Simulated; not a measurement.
# SnSeS: the effect of functional

The system is SnSeS.

```xyz
3
Lattice="3.6834 0.0000 0.0000 -1.8417 3.1900 0.0000 0.0000 0.0000 6.2341" Properties=species:S:1:pos:R:3 pbc="T T T"
Sn    0.0000    2.1266    0.0477
Se    0.0000    0.0000    4.7237
S     1.8417    1.0633    1.4628
```

The cell comes from a database or a generator and needn't be the stable form of this composition.

The cell isn't the ideal one: volume scaled by 0.94.

Alike in all runs:

```yaml
Program: an electronic-structure code
Task: single point
Potentials_or_basis: all-electron LAPW, scalar-relativistic
Cutoff: 250 eV (chosen from the basis error)
Basis_error_allowed: 0.002 eV/atom
k_mesh: 8 × 8 × 4
Occupations: fermi-dirac, width 0.05 eV
Spin: no spin polarisation
```

Task: One run gave: gap on the mesh 1.43 eV; pressure 5.0 GPa; largest force 0.66 eV/Å. Which functional did it use?
A. r2SCAN
B. LDA
C. PBEsol

Result: A.

```csv
functional,gap on the mesh (eV),pressure (GPa),largest force (eV/Å)
LDA,0.95,2.1,0.56
r2SCAN,1.43,5.0,0.66
PBEsol,1.03,4.0,0.70
```

Caveats: spin-orbit coupling is left out, which moves the levels of the heavy elements; this functional lacks dispersion, which binds the layers, so the pressure and a relaxed spacing across them are unreliable (some runs).

A k mesh can miss the band edges.

Wall times with 3 atoms in the input: LDA single point, 19 s; PBEsol single point, 19 s; r2SCAN single point, 22 s. They ran on 2 threads of Arm Neoverse V2. The times give a sense of scale, and aren't a controlled comparison. The hosts were shared, so the times are rough. The program was a development build.
